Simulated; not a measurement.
# AlGaN₂: strain energy, fitted

AlGaN₂, P3m1, a = 3.147 Å, c = 5.096 Å. The structure is a Materials Project entry; whether it is the stable form wasn't checked. The program: PBEsol, PAW, 420 eV, Γ-centred 12×12×6 mesh on 4 atoms, Gaussian smearing 0.02 eV; no spin polarisation. Series: equal strain along all axes, cell held, atoms relaxed; x is the strain in per cent. y is the free energy over the unstrained cell, V0 = 10.925 Å³/atom.

```tsv
x (%)	y (meV/atom)
-6.0	?
-4.0	108.97
-2.0	25.57
0.0	0.00
2.0	22.52
4.0	84.71
6.0	179.43
```

Fit y = c2 x² + c3 x³ to the other rows, turn c2 into a modulus, and predict the missing energy.

Least squares on the rows shown. y = 6.0690 x² − 0.18213 x³. In eV per unit strain² c2 is 60.69; the stiffness is B for this strain (E = 9/2 B V0 ε², shape held): 2 × 60.69 × 160.2 / (9 × 10.925) = 198 GPa. At x = -6.0 the fit asked for gives 257.82 meV/atom. The run gave 261.58 meV/atom, so the fit is 3.76 meV/atom too low, 1.4 % of the span of the series, against an rms of 0.40 meV/atom on the fitted rows. The row lies outside the fitted range. With a term in x⁴ added, a fit to the same known rows predicts 261.31 meV/atom, so most of the miss is curvature that the known rows already hold.

Timing: 14 of the runs behind this (inputs of 4 atoms) took 6.4 to 28 s of wall time each (median 12 s), on one thread of Arm Neoverse V2. For example: PBEsol single point, 6.4 s; PBEsol relaxation (6 runs), 20 to 28 s each. Each time covers all that its run computed. The hosts were shared with other jobs. The program was a development build.
